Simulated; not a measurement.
## FeBr₂ (P-3m1)

Level of theory: PBE+U, U = 4.0 eV, J = 0.9 eV (Liechtenstein form) on Fe d, fully localised double counting, collinear spin, scalar-relativistic, 420 eV, PAW set soft_2, 6×6×3 mesh, Gaussian smearing of 0.05 eV; plane-wave PAW code unnamed.

```
Fe Br
1.0
     3.77200    0.00000    0.00000
    -1.88600    3.26665    0.00000
     0.00000    0.00000    6.22300
Fe Br
1 2
Direct
  0.00000 0.00000 0.00000
  0.33333 0.66667 0.25000
  0.66667 0.33333 0.75000
```

The structure is that of a cell as deposited in COD, unrelaxed.

Cell and atoms stay fixed. Atoms count from 1 in the text and from 0 in parts of the program's output.

Two runs on this cell converged from different starts. The ends of their outputs, energies left out (λ are the eigenvalues of a shell's occupation matrix):

Run A:

```
Magnetization: 4.0000 μB (17.0000 up, 13.0000 down)
Absolute magnetization: 4.0070 μB (∫|ρ↑−ρ↓|, with the PAW one-centre terms)
Per-site moments (μB) at R_I (Å): [(3.58783, 1.10401), (0.10491, 1.10401), (0.10491, 1.10401)]
Fermi energy:    5.684623 eV
--- Forces (eV/Å), atoms counted from 1 ---
  atom   1  Fe     0.00000000     0.00000000     0.00000000
  atom   2  Br     0.00000000    -0.14960498    -0.40124246
  atom   3  Br     0.00000000     0.14960498     0.40124246
--- Stress (GPa, compression-positive) ---
        1.975789       0.000000       0.000000
        0.000000      -0.292887      -1.040520
        0.000000      -1.040504      -0.234333
  P = ⅓ Tr σ = 0.4829 GPa (4.829 kbar)
--- Löwdin populations: 3 sites ---
  site symbol       q [e]    m [muB]
     0     Fe     14.9711     3.6597
     1     Br      7.4287     0.1644
     2     Br      7.4287     0.1644
--- Occupation matrices: 1 shell (run DFT+U table (all-electron-ortho-atomic); ε = 1.07e-2) ---
  Fe0 d_3D up     Tr n = 4.9907  λ = 0.997 0.998 0.998 0.999 0.999
  Fe0 d_3D dn     Tr n = 1.3420  λ = 0.026 0.027 0.089 0.212 0.988
```

Run B:

```
Magnetization: 4.0000 μB (17.0000 up, 13.0000 down)
Absolute magnetization: 4.0100 μB (∫|ρ↑−ρ↓|, with the PAW one-centre terms)
Per-site moments (μB) at R_I (Å): [(3.59892, 1.10401), (0.10203, 1.10401), (0.10203, 1.10401)]
Fermi energy:    5.589871 eV
--- Forces (eV/Å), atoms counted from 1 ---
  atom   1  Fe     0.00000000     0.00000000     0.00000000
  atom   2  Br     0.00000000     0.00000000    -0.45787695
  atom   3  Br     0.00000000     0.00000000     0.45787695
--- Stress (GPa, compression-positive) ---
        1.034201       0.000000       0.000000
        0.000000       1.034201       0.000000
        0.000000       0.000000      -0.667576
  P = ⅓ Tr σ = 0.4669 GPa (4.669 kbar)
--- Löwdin populations: 3 sites ---
  site symbol       q [e]    m [muB]
     0     Fe     14.9672     3.6668
     1     Br      7.4286     0.1611
     2     Br      7.4286     0.1611
--- Occupation matrices: 1 shell (run DFT+U table (all-electron-ortho-atomic); ε = 4.38e-3) ---
  Fe0 d_3D up     Tr n = 4.9908  λ = 0.997 0.998 0.998 0.999 0.999
  Fe0 d_3D dn     Tr n = 1.3362  λ = 0.027 0.027 0.148 0.148 0.988
```

Q: Which run lies higher in energy, by how much, and why?

A: Run B, by 15.5 meV/atom. Run B has 6 d electrons in filled orbitals, 4 of them unpaired, the high-spin filling, a gap of 1.94 eV and a whole-number cell moment of 4 μB, as a collinear insulator must have; run A has 6 d electrons in filled orbitals, 4 of them unpaired, the high-spin filling, a gap of 1.82 eV and a whole-number cell moment of 4 μB, as a collinear insulator must have. Run B kept 12 symmetry operations, run A 4. Both fill the same number of orbitals in each spin, so they differ in which orbitals are filled. The Hubbard term of the energy is 0.45 eV per cell in run A and 0.48 eV in run B. The two differ by 0.03 eV, within U times the program's tolerance on the occupations (0.01), so the energy difference isn't parted into terms.

With one Fe ion in the cell, Fe moments can't oppose each other.

In the lower state the fixed cell carries forces up to 0.43 eV/Å; relaxing would change energies and could change the order of close states.

Run B started from: random orbitals: single harmonics, high spin, moments Fe1 4.00 μB, occupations held for 12 iterations. Run A started from: natural orbitals of the symmetric run, filled by rank, moments Fe1 4.00 μB, occupations held for 10 iterations. At this level the cell was started in 11 ways. Run A holds the lowest state found for this cell, which doesn't make it the ground state. U is one value of a scan, not fitted to this compound, so the states needn't resemble the real material's. Gaps are Kohn–Sham gaps over the k-mesh alone and may be smaller between its points.

Timing: 11 timed runs behind this (inputs of 3 atoms) took 4.5 to 88 s of wall time each (median 32 s), on 2 threads of Arm Neoverse V1. Launch command: `dft run input.yaml --threads 2 --pin off --max-ram 3072MiB --backend cpu --events-out ev --progress --plain --runs-dir out`. The hosts were shared, and the program was a development build.
